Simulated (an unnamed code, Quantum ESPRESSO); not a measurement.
# Fitting the PBEsol energy curve of MnRh

```yaml
crystal:
  lattice:
    - [3.04400, 0.00000, 0.00000]
    - [0.00000, 3.04400, 0.00000]
    - [0.00000, 0.00000, 3.04400]
  atoms:
    - { symbol: Rh, position: [0.50000, 0.50000, 0.50000] }
    - { symbol: Mn, position: [0.00000, 0.00000, 0.00000] }
```

The cell was scaled at fixed shape and fractions and run with Quantum ESPRESSO, GBRV 1.5 PBEsol, cutoff 612 eV; PBEsol, k mesh 9 × 9 × 9 on the cell of 2 atoms, fermi-dirac occupations of 0.05 eV, collinear spin, ferromagnetic start, no spin-orbit coupling. Energies are those that the program minimises, any entropy of the smearing included. For a metal such a mesh isn't converged to the digits shown. The magnetic state is the one that the start led to, which needn't be the lowest.

| V (Å³/atom) | energy over the lowest row (meV/atom) |
| --- | --- |
| 13.2566 | 0.00 |
| 13.5386 | ? |
| 13.8207 | 9.10 |
| 14.1028 | 23.53 |
| 14.3848 | 43.56 |
| 14.6669 | 68.58 |
| 14.9489 | 97.95 |

**Question.** Fit the third-order Birch-Murnaghan form, give V0, B0 and B′, and predict the energy left open.

**Answer.** With y = (V0/V)^(2/3), E = E0 + (9 V0 B0/16) [(y - 1)³ B′ + (y - 1)² (6 - 4y)]. Least squares through the rows shown give V0 = 13.3600 Å³/atom, E0 = -0.52 meV, B0 = 207.0 GPa (1 eV/Å³ = 160.218 GPa) and B′ = 4.74, with a largest miss of 0.02 meV. At V = 13.5386 the form with these constants gives 0.98 meV; the run gave 0.96 meV an atom. Other set-ups at this level, from all their volumes (Å³/atom, GPa): unnamed code, all-electron LAPW, scalar-relativistic: V0 13.332, B0 207.9.

The fit places equilibrium at 13.3600 Å³/atom, well below the 14.1028 Å³/atom of the listed cell, which is close to the measured size of CsCl-type MnRh. The close all-electron result makes the pseudopotentials an unlikely source of this contraction. It more probably reflects the functional's description of Mn magnetism, or a magnetic solution other than the antiferromagnetic order known for the compound: a larger Mn moment weakens d-d bonding and favours a larger volume.

The stiffness is typical of a transition-metal alloy with a partly filled d band, where Mn-Rh hybridisation supplies much of the cohesion. Expansion reduces the d-orbital overlap and so softens the lattice, in line with the positive B′.

The accurate prediction of the open energy supports the fit as an interpolation and gives no sign of an abrupt magnetic transition, though a gradual change of moment could be absorbed into B0 and B′. With only one fitted volume below V0, the behaviour under strong compression remains untested.

Wall times with 2 atoms in the input: PBEsol equation of state in the unnamed code, 96 s on 2 threads of Intel Xeon Platinum 8375C (Ice Lake). Time covers all that its run computed. The hosts were shared, and the unnamed code was a development build. Quantum ESPRESSO was version 7.5.
